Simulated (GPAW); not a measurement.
The system is AlRh.

```
Rh Al
1.0
     2.97732    0.00000    0.00000
     0.00000    2.97732    0.00000
     0.00000    0.00000    2.97732
Rh Al
1 1
Direct
  0.50000 0.50000 0.50000
  0.00000 0.00000 0.00000
```

The cell comes from a database or a generator and needn't be the stable form of this composition.

```yaml
Program: GPAW 26.7.0
Task: relaxation of cell and atoms
Functional: PBEsol
Dispersion: D3
Potentials_or_basis: PAW data sets generated in the run's folder for this functional
Cutoff: 600 eV
Basis: pw
k_mesh: 9 × 9 × 9
Occupations: fermi-dirac, width 0.05 eV
Spin: no spin polarisation
```

At the start: pressure -4.4 GPa; volume 13.20 Å³/atom.

**Question.** Where does the relaxation end?

**Answer.** Over 3 steps the energy falls by 4.0 meV/atom and the volume is 12.91 Å³/atom (-2.2 %); space group Pm-3m (No. 221, to 0.05 Å).

Step by step:
| step | energy change (eV) | largest force (eV/Å) | pressure (GPa) | volume (Å³) |
| --- | --- | --- | --- | --- |
| 1 | 0.0000 | 0.0000 | -4.43 | 26.39 |
| 2 | -0.0047 | 0.0000 | -2.86 | 26.19 |
| 3 | -0.0079 | 0.0000 | 0.08 | 25.82 |

Final structure:
```
Rh Al
1.0
     2.95579    0.00000    0.00000
     0.00000    2.95579    0.00000
     0.00000    0.00000    2.95579
Rh Al
1 1
Direct
  0.50000 0.50000 0.50000
  0.00000 0.00000 0.00000
```

Caveat: the real-space grid changes only in steps as the cell moves; pairwise dispersion overbinds metals, which lowers pressure and volume.

The PBEsol+D3 cell relaxation behind this (2 atoms in its input) took 41 s of wall time on one thread of Arm Neoverse V1. The host was shared with other jobs.
